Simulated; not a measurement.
All cells below were computed with PBE (plane-wave PAW, no spin polarisation, atoms fixed as given).

Question: Which of them gave these results: gap on the mesh 2.08 eV, pressure -3.0 GPa, largest force 0.56 eV/Å, largest positive Bader charge +2.32 e?
A.
HfBrN (420 eV, 6×7×3 mesh on the cell that ran, as a rule the primitive one, fermi-dirac 0.1 eV)
Space group Pmmn:1 (No. 59). a = 3.615 Å, b = 4.179 Å, c = 8.776 Å, α = 90.00°, β = 90.00°, γ = 90.00°
```tsv
atom	site	symmetry	x	y	z
Br	2a	mm2	0.5000	0.5000	0.3393
N	2a	mm2	0.5000	0.5000	0.9590
Hf	2b	mm2	0.0000	0.5000	0.1000
```
B.
Na2Ti2Sb2O (420 eV, 8×8×8 mesh on the cell that ran, as a rule the primitive one, fermi-dirac 0.1 eV)
Space group I4/mmm (No. 139). a = 4.205 Å, b = 4.205 Å, c = 16.765 Å, α = 90.00°, β = 90.00°, γ = 90.00°
```json
{"atom": "Sb", "site": "4e", "symmetry": "4mm", "x": "0.5000", "y": "0.5000", "z": "0.6215"}
{"atom": "Na", "site": "4e", "symmetry": "4mm", "x": "0.5000", "y": "0.5000", "z": "0.8188"}
{"atom": "Ti", "site": "4c", "symmetry": "mmm.", "x": "0.0000", "y": "0.5000", "z": "0.0000"}
{"atom": "O", "site": "2b", "symmetry": "4/mmm", "x": "0.5000", "y": "0.5000", "z": "0.0000"}
```
C.
HfPt3 (420 eV, 7×7×7 mesh on the cell that ran, as a rule the primitive one, fermi-dirac 0.1 eV)
```
Pt Hf
1.0
     5.86160    0.00000    0.00000
    -2.93080    5.07629    0.00000
     0.00000    0.00000    4.75133
Pt Hf
6 2
Direct
  0.82900 0.65800 0.25000
  0.17100 0.82900 0.75000
  0.34200 0.17100 0.25000
  0.17100 0.34200 0.75000
  0.82900 0.17100 0.25000
  0.65800 0.82900 0.75000
  0.33330 0.66670 0.25000
  0.66660 0.33330 0.75000
```

Answer: A. The others gave Na2Ti2Sb2O: no gap, -1.9 GPa; HfPt3: no gap, -12.3 GPa.

Origins: Na2Ti2Sb2O, a database entry at a rescaled volume; HfPt3, a known structure type with other elements, at an estimated volume; HfBrN, a database entry at a rescaled volume. Caveats for one or more cells: many states at the Fermi level without spin polarisation, so a magnetic state may lie lower; correlation that this level lacks may open a gap in such a compound.

Time and hardware: 3 timed runs behind this (inputs of 6 to 8 atoms) needed 67 s to 2.1 min of wall time each, on one thread (processor not recorded). The program was a development build.
